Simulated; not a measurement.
One structure, 3 elements: Al3GaN4, Al3GaSb4, Al3GaBi4

Plane-wave DFT with scalar-relativistic PAW potentials, cutoff 420 eV, Γ-centred meshes chosen by cell and gap, Gaussian smearing with energies taken to zero width. Every cell was relaxed (cell and atoms) in a run of its own, within the symmetry of its start. Functional: PBEsol.

All members share space group Pm and the same sites; only the element on one set of sites changes (N, Sb, Bi). Members needn't be the stable form of their composition. Energies over the elements, where given, are against the elements' standard states in the same functional (H₂, N₂, O₂ and halogens uncorrected, Hg as a solid). The first member:

Space group Pm (No. 6). a = 5.043 Å, b = 3.130 Å, c = 5.418 Å, α = 90.00°, β = 90.03°, γ = 90.00°
```
atom site symmetry x y z
  Al    1b m  0.5002  0.5000  0.1673
  Al    1b m  0.0009  0.5000  0.8348
  Al    1a m  0.0011  0.0000  0.3317
  Ga    1a m  0.4994  0.0000  0.6662
   N    1a m  0.1112  0.0000  0.6663
   N    1b m  0.1225  0.5000  0.1672
   N    1b m  0.6251  0.5000  0.8402
   N    1a m  0.6232  0.0000  0.3263
```

```csv
compound,V (Å³/atom),a (Å),b (Å),c (Å),gap on mesh (eV),energy over elements (eV/atom)
Al3GaN4,10.69,5.043,3.130,5.418,3.48,-1.244
Al3GaBi4,31.93,7.368,4.476,7.744,0.00,0.106
```

Predict the member with Sb.

V (Å³/atom) 29.01, a (Å) 7.137, b (Å) 4.333, c (Å) 7.503, gap on mesh (eV) 0.53, energy over elements (eV/atom) -0.111. Interpolating linearly in period between N and Bi would give 26.62 Å³/atom (8.2 % too small), with -0.232 eV/atom over the elements. Over the whole series the volume grows at each step down the group; a gap opens only for N, Sb (gaps under about 0.1 eV aren't resolved; a zero can be real, or an error of the semilocal functional, which closes small gaps); binding against the elements weakens. Less electronegative, larger anions gain less from charge transfer and lattice energy, in line with the weaker binding.

Spin-orbit coupling is left out, which matters for the bands of heavy elements. For Tl, Pb and Bi spin-orbit coupling shifts energies too.

Run times: 8 timed runs behind this took 0.42 s to 5.8 min of wall time each (median 4.8 s), on 2 to 4 threads of various AMD EPYC and Intel Xeon processors (where recorded). Launch command of the longest: `dft run input.yaml --threads 2 --pin off --max-ram 5120MiB --backend cpu --events-out ev --progress --plain --runs-dir out`. Some hosts were shared, so the times are rough. The program was a development build.
